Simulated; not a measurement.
## CaGaN

```xyz
6
Lattice="3.5700 0.0000 0.0000 0.0000 3.5700 0.0000 0.0000 0.0000 7.5580" Properties=species:S:1:pos:R:3 pbc="T T T"
Ca    0.0000    1.7850    4.9150
Ca    1.7850    0.0000    2.6430
Ga    0.0000    1.7850    0.6341
Ga    1.7850    0.0000    6.9239
N     0.0000    1.7850    2.4941
N     1.7850    0.0000    5.0639
```

Atom numbers follow the list: Ca1, Ca2, Ga3, Ga4, N5, N6.

The cell is COD entry 2106735, as deposited and not checked against the literature; nothing was relaxed.

All numbers are computed: DFT, PBE, all-electron LAPW, scalar-relativistic; DFT, PBE, PAW with the program's default frozen-core files, scalar-relativistic.

For LAPW: a Γ-centred 7×7×4 k mesh, Fermi–Dirac smearing of 0.01 eV, basis error target 0.5 meV/atom, no spin polarisation. PAW takes a cutoff of 420 eV at this cell. The runs share mesh, smearing and spin set-up. Values come from LAPW unless marked.

```yaml
Pressure_at_this_cell: 0.76 GPa
Band_gap: "none: bands cross the Fermi level, a metal"
Stress_xx_yy_zz_compression_positive: 0.83, 0.83, 0.63 GPa
Largest_force: 0.143 eV/Å on Ca1
Density_of_states_at_the_Fermi_level_0.2_eV_bin: 0.87 states/eV per cell
Löwdin_charges_with_0.61_e_of_the_cell_spilling_out_of_the_atomic_basis_so_their_sizes_and_signs_hang_on_that_basis: Ca1 1.68, Ga3 -0.10, N5 -1.28 e
Bader_charges_from_the_PAW_run: Ca1 +1.42, Ga3 +0.27, N5 -1.69 e
Volume_per_atom: 16.05 Å³
```

Of two timed runs behind this (inputs of 6 atoms), the shorter took 28 s of wall time and the longer 2.1 min, on 2 threads (processor not recorded). The program was a development build.
